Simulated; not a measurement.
## One structure, 3 elements: Pb2O, Pb2Se, TePb2

Plane-wave DFT with scalar-relativistic PAW potentials, cutoff 420 eV, Γ-centred meshes chosen by cell and gap, Gaussian smearing with energies taken to zero width. Every cell was relaxed (cell and atoms) in a run of its own, within the symmetry of its start. Functional: PBEsol.

All members share space group Pn-3m and the same sites; only the element on one set of sites changes (O, Se, Te). Members needn't be the stable form of their composition. Energies over the elements, where given, are against the elements' standard states in the same functional (H₂, N₂, O₂ and halogens uncorrected, Hg as a solid). The first member:

Space group Pn-3m:1 (No. 224). a = 5.380 Å, b = 5.380 Å, c = 5.380 Å, α = 90.00°, β = 90.00°, γ = 90.00°
```tsv
atom	site	symmetry	x	y	z
Pb	4b	.-3m	0.2500	0.2500	0.2500
O	2a	-43m	0.0000	0.0000	0.0000
```

| compound | V (Å³/atom) | a (Å) | energy over elements (eV/atom) |
| --- | --- | --- | --- |
| Pb2O | 25.95 | 5.380 | -0.371 |
| TePb2 | 52.77 | 6.816 | 0.696 |

**Question.** Predict the member with Se.

**Answer.** V (Å³/atom) 44.12, a (Å) 6.421, energy over elements (eV/atom) 0.452. Interpolating linearly in period between O and Te would give 43.83 Å³/atom (0.7 % too small), with 0.340 eV/atom over the elements. Over the whole series the volume grows at each step down the group; all are metallic on the mesh; binding against the elements weakens. Less electronegative, larger anions gain less from charge transfer and lattice energy, in line with the weaker binding.

Spin-orbit coupling is left out, which matters for the bands of heavy elements. For Tl, Pb and Bi spin-orbit coupling shifts energies too.

Time and hardware: 7 timed runs behind this needed 1.5 to 59 s of wall time each (median 6.6 s), on 1 to 4 threads of Arm Neoverse V1 or Arm Neoverse V2 (where recorded). Launch command of the longest: `dft run input.yaml --threads 1 --pin off --max-ram 2560MiB --backend cpu --events-out ev --progress --plain --runs-dir out`. Some hosts were shared, so the times are rough. The program was a development build.
